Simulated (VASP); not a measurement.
# GeSe (Fm-3m) in VASP: further runs

Runs on GeSe. Level: PBE+D3(BJ). Tasks: single point, relaxation of cell and atoms.

Everything below comes from runs of VASP 6.6.1. Logs are shortened: lines on timing, memory, paths and dates and some standing lists are left out, and cuts for length are marked.

**1. Starting point**

It takes space group Fm-3m (No. 225, cubic). Conventional cell: a = 5.585 Å, b = 5.585 Å, c = 5.585 Å, α = 90.00°, β = 90.00°, γ = 90.00°. Ge (site symmetry m-3m) has 6 Se at 2.79 Å as nearest neighbours. Se (site symmetry m-3m) is surrounded by 6 Ge at 2.79 Å.

Measurements of this composition are mostly on another form, of space group No. 62.

**2. Single point, PBE+D3(BJ)**

INCAR

```
SYSTEM = GeSe
PREC     = Accurate       ! precision mode
ENCUT    = 520            ! plane-wave cutoff, eV
EDIFF    = 1E-6           ! SCF threshold, eV
ISMEAR   = 0              ! smearing method
SIGMA    = 0.03           ! smearing width, eV
LREAL    = .FALSE.        ! projectors in reciprocal space
LASPH    = .TRUE.         ! aspherical terms in the spheres
NELM     = 100            ! most SCF steps
ALGO     = Fast           ! electronic algorithm
ISIF     = 2              ! what is computed and relaxed
LWAVE    = .FALSE.        ! write WAVECAR
LCHARG   = .TRUE.         ! write CHGCAR
GGA      = PE             ! functional
IVDW     = 12             ! dispersion correction
LELF     = .TRUE.         ! ELF
LVHAR    = .TRUE.       
NBANDS   = 17             ! bands
```

KPOINTS

```
regular mesh
0
G
  10 10 10
  0 0 0
```

POSCAR

```
GeSe
1.0
    0.0000000000      2.7925484023      2.7925484023
    2.7925484023      0.0000000000      2.7925484023
    2.7925484023      2.7925484023      0.0000000000
Ge Se
1 1
Direct
    0.0000000000      0.0000000000      0.0000000000
    0.5000000000      0.5000000000      0.5000000000
```

Potentials or basis: VASP PAW PBE potentials, release 64 (Ge_d, Se).

The run is started by

```sh
$ cat potpaw_PBE.64/Ge_d/POTCAR potpaw_PBE.64/Se/POTCAR > POTCAR
$ mpirun -np 1 vasp_std > vasp.out
```

OUTCAR:

```text
SYSTEM = GeSe
   PREC = Accurate
   ENCUT = 520
   EDIFF = 1E-6
   ISMEAR = 0
   LREAL = .FALSE.
   LASPH = .TRUE.
   NELM = 100
   ISIF = 2
   GGA = PE
   IVDW = 12
 IVDW          = 12

 ion  position               nearest neighbor table
   1  0.000  0.000  0.000-   2 2.79   2 2.79   2 2.79   2 2.79   2 2.79   2 2.79
   2  0.500  0.500  0.500-   1 2.79   1 2.79   1 2.79   1 2.79   1 2.79   1 2.79

  LATTYP: Found a face centered cubic cell.
 ALAT       =     5.5850968046

  Lattice vectors:

 A1 = (   0.0000000000,   2.7925484023,   2.7925484023)
 A2 = (   2.7925484023,   0.0000000000,   2.7925484023)
 A3 = (   2.7925484023,   2.7925484023,   0.0000000000)

Analysis of symmetry for initial positions (statically):
=====================================================================
 Subroutine PRICEL returns:
 Original cell was already a primitive cell.

 Routine SETGRP: Setting up the symmetry group for a
 face centered cubic supercell.

 Subroutine GETGRP returns: Found 48 space group operations
 (whereof 48 operations were pure point group operations)
 out of a pool of 48 trial point group operations.

The static configuration has the point symmetry O_h .

Analysis of symmetry for dynamics (positions and initial velocities):
=====================================================================
 Subroutine PRICEL returns:
 Original cell was already a primitive cell.

 Routine SETGRP: Setting up the symmetry group for a
 face centered cubic supercell.

 Subroutine GETGRP returns: Found 48 space group operations
 (whereof 48 operations were pure point group operations)
 out of a pool of 48 trial point group operations.

The dynamic configuration has the point symmetry O_h .

 Subroutine INISYM returns: Found 48 space group operations
 (whereof 48 operations are pure point group operations),
 and found     1 'primitive' translations

----------------------------------------------------------------------------------------

                                     Primitive cell

  volume of cell :      43.5544

  direct lattice vectors                    reciprocal lattice vectors
     0.000000000  2.792548402  2.792548402    -0.179047926  0.179047926  0.179047926
     2.792548402  0.000000000  2.792548402     0.179047926 -0.179047926  0.179047926
     2.792548402  2.792548402  0.000000000     0.179047926  0.179047926 -0.179047926

  length of vectors
     3.949259824  3.949259824  3.949259824     0.310120105  0.310120105  0.310120105

  position of ions in fractional coordinates (direct lattice)
     0.000000000  0.000000000  0.000000000
     0.500000000  0.500000000  0.500000000

  ion indices of the primitive-cell ions
   primitive index   ion index
                 1           1
                 2           2

----------------------------------------------------------------------------------------

 KPOINTS: regular mesh

Automatic generation of k-mesh.
 Grid dimensions read from file:
 generate k-points for:   10   10   10

 Generating k-lattice:

  Cartesian coordinates                     Fractional coordinates (reciprocal lattice)
    -0.017904793  0.017904793  0.017904793     0.100000000  0.000000000  0.000000000
     0.017904793 -0.017904793  0.017904793     0.000000000  0.100000000  0.000000000
     0.017904793  0.017904793 -0.017904793     0.000000000  0.000000000  0.100000000

  Length of vectors
     0.031012011  0.031012011  0.031012011

  Shift w.r.t. Gamma in fractional coordinates (k-lattice)
     0.000000000  0.000000000  0.000000000

 Subroutine IBZKPT returns following result:
 ===========================================

 Found     47 irreducible k-points:

 Following reciprocal coordinates:
            Coordinates               Weight
  0.000000  0.000000  0.000000      1.000000
  0.100000  0.000000  0.000000      8.000000
  0.200000  0.000000  0.000000      8.000000
  0.300000  0.000000  0.000000      8.000000
  0.400000  0.000000  0.000000      8.000000
  0.500000  0.000000  0.000000      4.000000
[... 16 lines left out ...]
  0.300000  0.300000  0.000000      6.000000
  0.400000  0.300000  0.000000     24.000000
 [... further k-points ...]
   k-points           NKPTS =     47   k-points in BZ     NKDIM =     47   number of bands    NBANDS=     17
   number of dos      NEDOS =    301   number of ions     NIONS =      2
   total plane-waves  NPLWV =  27000
   dimension x,y,z NGX =    30 NGY =   30 NGZ =   30
   dimension x,y,z NGXF=    60 NGYF=   60 NGZF=   60
   ions per type =               1   1
   NGX,Y,Z   is equivalent  to a cutoff of  12.63, 12.63, 12.63 a.u.
   NGXF,Y,Z  is equivalent  to a cutoff of  25.26, 25.26, 25.26 a.u.
 SYSTEM =  GeSe
   PREC   = accura    normal or accurate (medium, high low for compatibility)
   ISTART =      0    job   : 0-new  1-cont  2-samecut
   ICHARG =      2    charge: 1-file 2-atom 10-const
   ISPIN  =      1    spin polarized calculation?
   LNONCOLLINEAR =      F non collinear calculations
   LSORBIT =      F    spin-orbit coupling
   LASPH  =      T    aspherical Exc in radial PAW
   ENCUT  =  520.0 eV  38.22 Ry    6.18 a.u.   7.34  7.34  7.34*2*pi/ulx,y,z
   NELM   =    100;   NELMIN=  2; NELMDL= -5     # of ELM steps
   EDIFF  = 0.1E-05   stopping-criterion for ELM
   LREAL  =      F    real-space projection
   EDIFFG = 0.1E-04   stopping-criterion for IOM
   NSW    =      0    number of steps for IOM
   IBRION =     -1    ionic relax: 0-MD 1-quasi-New 2-CG
   NFREE  =      0    steps in history (QN), initial steepest desc. (CG)
   ISIF   =      2    stress and relaxation
   ISYM   =      2    0-nonsym 1-usesym 2-fastsym
   POTIM  = 0.5000    time-step for ionic-motion
   TEBEG  =    0.0;   TEEND  =   0.0 temperature during run
   PSTRESS=    0.0 pullay stress
   NELECT =      20.0000    total number of electrons
   NUPDOWN=      -1.0000    fix difference up-down
   EMIN   =  10.00;   EMAX   =-10.00  energy-range for DOS
   EFERMI =   0.00;   METHOD = LEGACY
   ISMEAR =     0;   SIGMA  =   0.03  broadening in eV -4-tet -1-fermi 0-gaus
   EFERMI_NEDOS =   21; number of points for ismear=-14 and -15
   IALGO  =     68    algorithm
   IMIX   =      4    mixing-type and parameters
     AMIX     =   0.40;   BMIX     =  1.00
     AMIX_MAG =   1.60;   BMIX_MAG =  1.00
  volume/ion in A,a.u.               =      21.78       146.96
  Fermi-wavevector in a.u.,A,eV,Ry     =   1.263012  2.386746 21.704002  1.595199
  Thomas-Fermi vector in A             =   2.396391
   LORBIT       =      0    0 simple, 1 ext, 2 COOP (PROOUT), +10 PAW based schemes
   GGA     = PE    functional components
   LHFCALC =     F    Hartree Fock is set to
   AEXX    =    0.0000 exact exchange contribution
   IVDW    =    12    specifies the selected vdW correction
   LEPSILON=     F    determine dielectric tensor
   LRPA    =     F    only Hartree local field effects (RPA)
 non-spin polarized calculation
 RMM-DIIS sequential band-by-band and
 Gauss-broadening in eV      SIGMA  =   0.03
  energy-cutoff  :      520.00
  volume of cell :       43.55
 maximum number of plane-waves:      1211
 NGX is ok and might be reduce to    30
   NGX = 15   NGY = 15   NGZ = 15

 number of electron      20.0000010 magnetization

 Free energy of the ion-electron system (eV)
  ---------------------------------------------------
  ext. energy  EPLUGINS =         0.00000000
  ---------------------------------------------------
  free energy    TOTEN  =        -8.43219213 eV

  energy without entropy =       -8.43219213  energy(sigma->0) =       -8.43219213

 E-fermi :   5.5635     XC(G=0): -10.2261

 val. band max:        5.4655785702   @ k =   0.5000   0.0000   0.0000
 cond. band min:       5.6614540973   @ k =   0.5000   0.0000   0.0000
 fundamental gap:      0.1958755271
 Fermi energy:         5.5635170149

 k-point     1 :       0.0000    0.0000    0.0000
  band No.  band energies     occupation
      1     -19.7088      2.00000
      2     -19.7088      2.00000
      3     -19.7055      2.00000
      4     -19.7055      2.00000
      5     -19.7055      2.00000
      6      -9.6190      2.00000
[... 9 lines left out ...]
     16      11.3960      0.00000
     17      13.8192      0.00000

 k-point     2 :       0.1000    0.0000    0.0000
  band No.  band energies     occupation
      1     -19.7090      2.00000
      2     -19.7090      2.00000
      3     -19.7054      2.00000
      4     -19.7051      2.00000
      5     -19.7051      2.00000
      6      -9.5173      2.00000
[... 9 lines left out ...]
     16      11.6717      0.00000
     17      14.6697      0.00000

 k-point     3 :       0.2000    0.0000    0.0000
  band No.  band energies     occupation
      1     -19.7097      2.00000
      2     -19.7097      2.00000
      3     -19.7051      2.00000
      4     -19.7039      2.00000
      5     -19.7039      2.00000
      6      -9.2236      2.00000
[... 9 lines left out ...]
     16      12.4388      0.00000
     17      16.4588      0.00000

 k-point     4 :       0.3000    0.0000    0.0000
  band No.  band energies     occupation
      1     -19.7107      2.00000
      2     -19.7107      2.00000
      3     -19.7048      2.00000
      4     -19.7023      2.00000
      5     -19.7022      2.00000
      6      -8.7831      2.00000
[... 9 lines left out ...]
     16      13.6458      0.00000
     17      18.4080      0.00000

 k-point     5 :       0.4000    0.0000    0.0000
  band No.  band energies     occupation
      1     -19.7116      2.00000
      2     -19.7116      2.00000
      3     -19.7045      2.00000
      4     -19.7009      2.00000
      5     -19.7009      2.00000
      6      -8.3167      2.00000
[... 9 lines left out ...]
     16      15.2390      0.00000
     17      17.5900      0.00000

 k-point     6 :       0.5000    0.0000    0.0000
  band No.  band energies     occupation
      1     -19.7119      2.00000
      2     -19.7119      2.00000
      3     -19.7045      2.00000
      4     -19.7004      2.00000
      5     -19.7004      2.00000
      6      -8.0910      2.00000
[... 9 lines left out ...]
     16      16.8946      0.00000
     17      17.5141      0.00000

 k-point     7 :       0.1000    0.1000    0.0000
  band No.  band energies     occupation
      1     -19.7096      2.00000
      2     -19.7085      2.00000
      3     -19.7058      2.00000
      4     -19.7048      2.00000
      5     -19.7048      2.00000
      6      -9.4837      2.00000
[... 9 lines left out ...]
     16      12.1297      0.00000
     17      13.9803      0.00000

 k-point     8 :       0.2000    0.1000    0.0000
  band No.  band energies     occupation
      1     -19.7105      2.00000
      2     -19.7086      2.00000
      3     -19.7057      2.00000
      4     -19.7039      2.00000
      5     -19.7037      2.00000
      6      -9.2549      2.00000
[... 9 lines left out ...]
     16      12.9689      0.00000
     17      14.9571      0.00000
[... 203 lines left out ...]
      1     -19.7144      2.00000
      2     -19.7095      2.00000
      3     -19.7046      2.00000
      4     -19.7011      2.00000
      5     -19.6997      2.00000
      6      -7.9996      2.00000
[... 9 lines left out ...]
     16      17.1288      0.00000
     17      17.7294      0.00000

 k-point    20 :      -0.4000    0.2000    0.0000
  band No.  band energies     occupation
      1     -19.7136      2.00000
      2     -19.7103      2.00000
      3     -19.7035      2.00000
      4     -19.7014      2.00000
      5     -19.7002      2.00000
      6      -7.9338      2.00000
[... 9 lines left out ...]
     16      15.2955      0.00000
     17      18.6160      0.00000

 k-point    21 :      -0.3000    0.2000    0.0000
  band No.  band energies     occupation
      1     -19.7122      2.00000
      2     -19.7108      2.00000
      3     -19.7036      2.00000
      4     -19.7015      2.00000
      5     -19.7014      2.00000
      6      -8.2210      2.00000
[... 9 lines left out ...]
     16      15.4965      0.00000
     17      17.1905      0.00000

 k-point    22 :      -0.2000    0.2000    0.0000
  band No.  band energies     occupation
      1     -19.7108      2.00000
      2     -19.7108      2.00000
      3     -19.7044      2.00000
      4     -19.7027      2.00000
      5     -19.7017      2.00000
      6      -8.6435      2.00000
[... 9 lines left out ...]
     16      15.5224      0.00000
     17      16.1269      0.00000

 k-point    23 :       0.3000    0.3000    0.0000
  band No.  band energies     occupation
      1     -19.7155      2.00000
      2     -19.7073      2.00000
      3     -19.7066      2.00000
      4     -19.7006      2.00000
      5     -19.7006      2.00000
      6      -8.5413      2.00000
[... 9 lines left out ...]
     16      16.3654      0.00000
     17      16.3822      0.00000

 k-point    24 :       0.4000    0.3000    0.0000
  band No.  band energies     occupation
      1     -19.7169      2.00000
      2     -19.7073      2.00000
      3     -19.7067      2.00000
      4     -19.6998      2.00000
      5     -19.6995      2.00000
      6      -8.2110      2.00000
[... 9 lines left out ...]
     16      17.1086      0.00000
     17      17.7621      0.00000

 [... further k-points ...]

------------------------ aborting loop because EDIFF is reached ----------------------------------------

 Edisp (eV)   -0.70655

 E8    (eV) :    -0.3028

  FORCE on cell =-STRESS in cart. coord.  units (eV):
  Direction    XX          YY          ZZ          XY          YZ          ZX
  --------------------------------------------------------------------------------------
  -------------------------------------------------------------------------------------
  Total      -0.02894    -0.02894    -0.02894     0.00000    -0.00000     0.00000
  in kB      -1.06454    -1.06454    -1.06454     0.00000    -0.00000     0.00000
  external pressure =       -1.06 kB  Pullay stress =        0.00 kB

 VOLUME and BASIS-vectors are now :
 -----------------------------------------------------------------------------
  energy-cutoff  :      520.00
  volume of cell :       43.55
      direct lattice vectors                 reciprocal lattice vectors
     0.000000000  2.792548402  2.792548402    -0.179047926  0.179047926  0.179047926
     2.792548402  0.000000000  2.792548402     0.179047926 -0.179047926  0.179047926
     2.792548402  2.792548402  0.000000000     0.179047926  0.179047926 -0.179047926

 POSITION                                       TOTAL-FORCE (eV/Angst)
 -----------------------------------------------------------------------------------
      0.00000      0.00000      0.00000         0.000000     -0.000000      0.000000
      2.79255      2.79255      2.79255        -0.000000      0.000000      0.000000
 -----------------------------------------------------------------------------------
    total drift:                               -0.000000      0.000000      0.000000

  FREE ENERGIE OF THE ION-ELECTRON SYSTEM (eV)
  ---------------------------------------------------
  free  energy   TOTEN  =        -9.1387397953 eV

  energy  without entropy=       -9.1387397922  energy(sigma->0) =       -9.13873979
```

Run time: 18 s. Hardware: 1 thread of Intel Xeon 6975P-C (Granite Rapids), shared host; peak memory 0.19 GiB.

Results:

* Free energy: -9.1387 eV
* Pressure: -0.1 GPa
* Band gap on the k mesh: 0.20 eV, direct
* Dispersion energy per atom: -0.353 eV

A k mesh can miss the band edges.

[end of part 1 of 3]
